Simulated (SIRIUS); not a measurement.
Crystal: Ti3AlC.

```xyz
5
Lattice="4.1699 0.0000 0.0000 0.0000 4.1699 0.0000 0.0000 0.0000 4.1699" Properties=species:S:1:pos:R:3 pbc="T T T"
Ti    0.0000    2.0850    2.0850
Ti    2.0850    0.0000    2.0850
Ti    2.0850    2.0850    0.0000
Al    0.0000    0.0000    0.0000
C     2.0850    2.0850    2.0850
```

The cell comes from a database or a generator and needn't be the stable form of this composition.

Base run:

```yaml
Program: SIRIUS 7.10.0
Functional: PBE
Potentials_or_basis: JTH 2.0 PBE (PAW)
Cutoff: 557 eV
Density_cutoff: 5442 eV
k_mesh: 5 × 5 × 5
Occupations: fermi-dirac, width 0.05 eV
Spin: no spin polarisation
```

Its results: band gap on the k mesh none (metal or under the smearing width); pressure 1.5 GPa.

**Question.** The run is repeated on the same cell with these changes: potentials or basis from JTH 2.0 PBE (PAW) to PseudoDojo 0.4.1 PBE standard (scalar relativistic); cutoff from 557 eV to 1152 eV; density cutoff from 5442 eV to 4606 eV. What comes out?

**Answer.** Band gap on the k mesh none (metal or under the smearing width); pressure 1.0 GPa.

Of two timed runs behind this (PBE single point; inputs of 5 atoms), the shorter needed 62 s of wall time and the longer 63 s, on one thread of Arm Neoverse V1 or Arm Neoverse V2. The hosts were shared with other jobs.
